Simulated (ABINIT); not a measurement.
Wanted: the native input for an ABINIT 10.8.3 (patched build) run.

```
Task                                            : single point
Functional                                      : PBE
Potentials or basis                             : JTH PAW PBE v2.0
Cutoff                                          : 599 eV
k mesh                                          : 8 × 8 × 8
Occupations                                     : fermi-dirac, width 0.05 eV
Spin                                            : no spin polarisation
Fine-grid cutoff                                : 1197.3 eV
Exchange and correlation inside the PAW spheres : full angular mesh (pawxcdev 0, this build's default; the released program takes 1)
```

Crystal: InRh.

```
In Rh
1.0
     3.19600    0.00000    0.00000
     0.00000    3.19600    0.00000
     0.00000    0.00000    3.19600
In Rh
1 1
Direct
  0.47901 0.49434 0.48482
  0.99671 0.98685 0.99456
```

The cell isn't the ideal one: atoms moved at random, drawn with an rms of 0.05 Å.

These files were run (other wordings do the same):

run.abi

```
# Pseudopotentials
pp_dirpath "./"
pseudos "In.GGA_PBE-JTH.xml, Rh.GGA_PBE-JTH.xml"

# Structure
acell 6.0395646943 6.0395646943 6.0395646943
rprim
     1.0000000000     0.0000000000     0.0000000000
     0.0000000000     1.0000000000     0.0000000000
     0.0000000000     0.0000000000     1.0000000000
ntypat 2
znucl 49 45
natom 2
typat 1 2
xred
     0.4790100000     0.4943350000     0.4848210000
    -0.0032890000    -0.0131510000    -0.0054420000
chkprim 0
chksymtnons 0
tolsym 1.0e-6

# Plane-wave basis
ecut 598.650497 eV
pawecutdg 44.0

# k points
kptopt 1
ngkpt 8 8 8
nshiftk 1
shiftk 0.0 0.0 0.0

# Exchange and correlation
ixc 11

# Bands and occupations
nband 19
occopt 3
tsmear 0.05 eV

# SCF cycle
nstep 100
tolvrs 1.0e-9

# Output
iomode 3
prtwf 0
prtden 0
prteig 0
prtebands 0
enunit 2
```

Potentials or basis: JTH PAW PBE v2.0.

Command:

```console
$ abinit run.abi > log 2>&1
```

It gave:

The pressure is 6.5 GPa. The largest force is 0.453 eV/Å and the band gap on the k mesh is none (metal or under the smearing width). The valence electrons inside the program's atomic spheres are In 11.32; Rh 14.97.

It took 2.6 min on 1 thread of Arm Neoverse V1 (shared host), peak memory 0.25 GiB.
